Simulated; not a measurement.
## Spin-resolved density of states of GdPd3 (Pm-3m)

The geometry is a structure as deposited in COD, held fixed and not relaxed.

Functional, mesh and filling: PBE, 8×8×8 k mesh, Fermi–Dirac smearing of 0.05 eV. LAPW is all-electron LAPW. Site moments are integrated in spheres about the atoms. DFT+U (Dudarev's form): U = 4.0 eV on Gd f.

The run was typed so:

```yaml
crystal:
  lattice:
    - [4.08, 0.0, 0.0]
    - [0.0, 4.08, 0.0]
    - [0.0, 0.0, 4.08]
  atoms:
    - { symbol: Gd, position: [0.0, 0.0, 0.0], spin: 7.0 }
    - { symbol: Pd, position: [0.0, 0.5, 0.5] }
    - { symbol: Pd, position: [0.5, 0.0, 0.5] }
    - { symbol: Pd, position: [0.5, 0.5, 0.0] }
magnetization:
  spin_polarized: true
kpoints:
  mp_grid: { grid: [8, 8, 8] }
scf:
  occupations: { method: fermi_dirac, width: 0.05 }
hamiltonian:
  xc: pbe
  pseudopotentials: { kind: all_electron, lapw: { basis_error: 0.001 } }
  hubbard: { sites: [{ species: Gd, l: f, u_eff: 4 }] }
output:
  forces: true
  stress: true
  eigenvalues: true
  hubbard: { sites: [{ species: Gd, l: f }, { species: Pd, l: d }] }
  populations: true
  dos: { projected: true, de: 0.1, e_range: [-10, 8] }
```

Command: `dft run input.yaml --threads 2 --pin off --max-ram 6144MiB --backend cpu --events-out ev --progress --plain --runs-dir out`

Density of states, smoothed by a Gaussian of 0.15 eV:

```tsv
E − E_F (eV)	majority (states/eV/cell)	minority (states/eV/cell)
-7.00	0.00	0.00
-6.60	0.00	0.00
-6.20	4.05	0.00
-5.80	12.85	0.06
-5.40	0.21	0.12
-5.00	0.24	0.20
-4.60	0.82	0.65
-4.20	2.85	2.71
-3.80	4.88	5.14
-3.40	3.89	4.06
-3.00	3.69	3.69
-2.60	3.33	3.09
-2.20	5.07	5.30
-1.80	4.97	5.50
-1.40	4.67	4.45
-1.00	2.41	2.21
-0.60	2.16	1.94
-0.20	1.89	1.85
0.20	0.57	0.57
0.60	0.30	0.38
1.00	0.16	0.23
1.40	0.10	0.13
1.80	0.12	0.08
2.20	3.03	0.74
2.60	2.73	2.93
3.00	2.06	4.48
3.40	0.77	16.16
3.80	0.51	1.96
4.20	0.48	0.69
```

Q: What spin moment does the cell carry?

A: 7.02 μB. Site moments (μB): Gd1 7.04, Pd2 -0.02, Pd3 -0.02, Pd4 -0.02.

Löwdin populations of d and f shells (filled inner shells left out):

| shell | up | down |
| --- | --- | --- |
| Gd1 5d | 1.45 | 1.31 |
| Gd1 4f | 7.00 | 0.06 |
| Pd2 4d | 4.69 | 4.71 |
| Pd3 4d | 4.69 | 4.71 |
| Pd4 4d | 4.69 | 4.71 |

Spin–orbit coupling is left out although heavy atoms are present. With open f shells a run can end in a state that isn't the lowest. These are results for the start and cell typed. The real compound can order otherwise, in a larger cell, or not at all, since semilocal functionals without spin fluctuations often overstate magnetism; near a collapse of the moment, mesh and smearing move it by tens of per cent.

Cost: the run behind this (4 atoms in its input) took 72 s on 2 threads of Arm Neoverse V2, with a peak memory of 1 GiB. The host was shared with other jobs. The program was a development build.
